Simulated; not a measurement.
NbAl3:

```
CELL_PARAMETERS angstrom
-1.91698 1.91698 4.29245
1.91698 -1.91698 4.29245
1.91698 1.91698 -4.29245
ATOMIC_POSITIONS crystal
Nb 0.00000 0.00000 0.00000
Al 0.25000 0.75000 0.50000
Al 0.75000 0.25000 0.50000
Al 0.50000 0.50000 0.00000
```

The cell comes from a database or a generator and needn't be the stable form of this composition.

Base run:

- Program: an electronic-structure code
- Functional: BLYP
- Potentials or basis: built-in PAW
- Cutoff: 420 eV
- Density cutoff: 1680 eV
- k mesh: 10 × 10 × 10
- Occupations: fermi-dirac, width 0.05 eV
- Spin: no spin polarisation

Its results: band gap on the k mesh none (metal or under the smearing width); pressure 5.7 GPa.

Q: The run is repeated on the same cell with these changes: functional from BLYP to PBEsol. What comes out?

A: Band gap on the k mesh none (metal or under the smearing width); pressure -1.0 GPa.

PBEsol binds more tightly than BLYP, so the same cell stands under less pressure.

Caveats: the PAW data sets come from PBE, with cores solved anew for the run's functional, which leaves a small shift of forces and pressure; the potentials were made for another functional, which shifts forces and pressure (some runs).

Not every run made on this cell is shown here.

Wall times with 4 atoms in the input: PBEsol band structure, 7.8 s; BLYP band structure, 8.1 s. They ran on one thread of Intel Xeon at 2.3 GHz. Launch command: `dft run input.yaml --threads 1 --pin off --max-ram 3584MiB --backend cpu --events-out ev --progress --plain --runs-dir out`. This isn't a like-for-like benchmark. The hosts were shared with other jobs. The program was a development build.
